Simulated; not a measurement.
# MoPt: computed properties

The calculation used an electronic-structure code, DFT PBE, scalar-relativistic, plane waves, PAW.

Plane waves to 420 eV, a k mesh through Γ of 10×16×8 on the computed 4-atom cell and Gaussian smearing (0.10 eV); no spin polarisation.

The structure is relaxed at this level of theory with its symmetry kept. Whether it is the stable form of this composition wasn't checked.

```cif
data_structure
_symmetry_space_group_name_H-M 'Pmma'
_symmetry_Int_Tables_number 51
_cell_length_a 4.5016
_cell_length_b 2.7491
_cell_length_c 4.9696
_cell_angle_alpha 90.000
_cell_angle_beta 90.000
_cell_angle_gamma 90.000
_cell_volume 61.50
loop_
_atom_site_label
_atom_site_type_symbol
_atom_site_symmetry_multiplicity
_atom_site_Wyckoff_symbol
_atom_site_fract_x
_atom_site_fract_y
_atom_site_fract_z
_atom_site_occupancy
Mo1 Mo 2 e 0.25000 0.00000 0.16307 1
Pt1 Pt 2 f 0.25000 0.50000 0.66454 1
```

```
Space group                                                       : Pmma (No. 51)
Volume per atom                                                   : 15.38 Å³
Formation energy from the elements' standard states (uncorrected) : -0.328 eV/atom
Kohn–Sham band gap                                                : none (metal)
Density of states at the Fermi level                              : 4.04 states/eV per cell
Löwdin character within 0.5 eV of the Fermi level                 : Mo 4d 62 %, Pt 5d 30 %
Bulk modulus                                                      : 273 GPa
Its pressure derivative                                           : 4.9
Bader charges (e)                                                 : Mo (2 in the cell) 0.78, Pt (2 in the cell) -0.78
```

Spin-orbit coupling is left out, which matters for the bands of heavy elements.

Timing: 11 of the runs behind this took 3.3 to 84 s of wall time each (median 64 s), on one thread of Intel Xeon 6975P-C (Granite Rapids) or Intel Xeon Platinum 8559C (Emerald Rapids), where recorded. For example: PBE fixed-volume relaxation (7 runs), 58 to 84 s each; PBE single point, 72 s; PBE cell relaxation, 77 s. The times give a sense of scale, and aren't a controlled comparison. Some hosts were shared, so the times are rough. The program was a development build.
